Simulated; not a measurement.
## H in NbRh

Method: DFT r2SCAN, scalar-relativistic, plane waves, PAW.

Settings: cutoff 500 eV, Γ-centred mesh 8×12×8 on the computed 4-atom cell, Gaussian smearing of 0.10 eV; no spin polarisation for the host; each changed cell takes a mesh and smearing chosen by its own gap and starts from the host's moments or customary ones, or runs without spin. Cells and atoms are relaxed to the nearest stationary point that keeps the symmetry of their start (forces under 0.02 to 0.04 eV/Å, stress under 0.1 to 0.2 GPa); energies are at zero smearing, without zero-point or thermal terms.

Relaxed host (gap on the mesh 0 eV):

```xyz
4
Lattice="4.5690 0.0000 0.0000 0.0000 2.8148 0.0000 0.0000 0.0000 4.8917" Properties=species:S:1:pos:R:3 pbc="T T T"
Nb    1.1423    0.0000    0.9760
Nb    3.4268    0.0000    3.9157
Rh    1.1423    1.4074    3.3705
Rh    3.4268    1.4074    1.5212
```

Cases: (1) 2 H in a 1×1×1 repeat of the cell, at (0.000 0.500 0.000), (0.500 0.500 0.000) in fractions of that repeat, 1.90 Å from the nearest atom of the relaxed host; (2) 2 H in a 1×1×1 repeat of the cell, at (0.000 0.000 0.500), (0.500 0.000 0.500) in fractions of that repeat, 1.86 Å from the nearest atom of the relaxed host; (3) 1 H in a 1×2×1 repeat of the cell, at (0.000 0.250 0.000) in fractions of that repeat, 1.90 Å from the nearest atom of the relaxed host; (4) 1 H in a 1×2×1 repeat of the cell, at (0.000 0.000 0.500) in fractions of that repeat, 1.86 Å from the nearest atom of the relaxed host.

Task: Give the energy per H taken from half an H2 molecule (negative: uptake is favourable), the swelling and the final surroundings.

Result:
```
case formula energy per H (eV)  ΔV (%) principal strains (%) nearest host atoms of the first H
   1    NbHRh              -0.24    +5.4         +2.7 +1.7 +0.8               6 (NbRh) from 1.99 Å
   2    NbHRh              -0.01    +5.7         +5.6 +1.5 -1.4               6 (NbRh) from 2.02 Å
   3  Nb4HRh4              -0.15    +1.4         +1.1 +0.8 -0.4               6 (NbRh) from 1.92 Å
   4  Nb4HRh4               0.14    +1.6         +2.1 +0.1 -0.6               6 (NbRh) from 2.01 Å
```

Each ion keeps what symmetry its start has, so a lower place off a symmetric site can be missed, above all for H.

Relaxed structure of case 1, the lowest per ion:

```
CELL_PARAMETERS angstrom
4.64836 0.00000 0.00000
0.00000 2.89213 0.00000
0.00000 0.00000 4.93121
ATOMIC_POSITIONS crystal
Nb 0.25000 0.00000 0.19832
Nb 0.75000 0.00000 0.80168
Rh 0.25000 0.50000 0.67282
Rh 0.75000 0.50000 0.32718
H 0.00000 0.50000 0.00000
H 0.50000 0.50000 0.00000
```

Cost: 5 runs of about 27 core-minutes in all, on Arm Neoverse V1 (shared hosts).